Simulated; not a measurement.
Space group P2_1/m (No. 11). a = 5.185 Å, b = 3.650 Å, c = 9.247 Å, α = 90.00°, β = 97.44°, γ = 90.00°
```tsv
atom	site	symmetry	x	y	z
Zr	2e	m	0.2848	0.7500	0.6508
S	2e	m	0.8743	0.7500	0.1777
S	2e	m	0.2378	0.2500	0.4472
S	2e	m	0.5242	0.2500	0.8217
```

Equation of state of this ZrS$_{3}$ structure (not necessarily the ground state), with shape and atoms relaxed at each volume where symmetry leaves them free. Method: DFT r2SCAN, scalar-relativistic, plane waves, PAW.

Plane waves to 500 eV, a k mesh through Γ of 6×8×4 on the computed 8-atom cell and Gaussian smearing (0.02 eV); no spin polarisation.

| V (Å³/atom) | E − E(largest V) (meV/atom) | P (GPa) | gap on mesh (eV) |
| --- | --- | --- | --- |
| 20.389 | 4.39 | 2.26 | 1.44 |
| 21.039 | -1.88 | 0.91 | 1.48 |
| 21.690 | -3.58 | 0.00 | 1.50 |
| 22.341 | -2.44 | -0.50 | 1.50 |
| 22.992 | 0.00 | -0.66 | 1.50 |

Task: Fit a third-order Birch–Murnaghan equation to E(V).

Result: V0 = 21.69 Å³/atom, B0 = 22 GPa, B0' = 18.6. B0' is unusual or poorly fixed by this range.

The cell holds layers, and where no dispersion correction was added their binding is poorly described.

Wall time of the runs with 8 atoms in the input, where recorded: r2SCAN fixed-volume relaxation (3 runs), 2.2 to 2.4 min each; r2SCAN cell relaxation, 2.5 min. They ran on 2 threads of Arm Neoverse V2. This isn't a like-for-like benchmark. The hosts were shared, and the program was a development build.
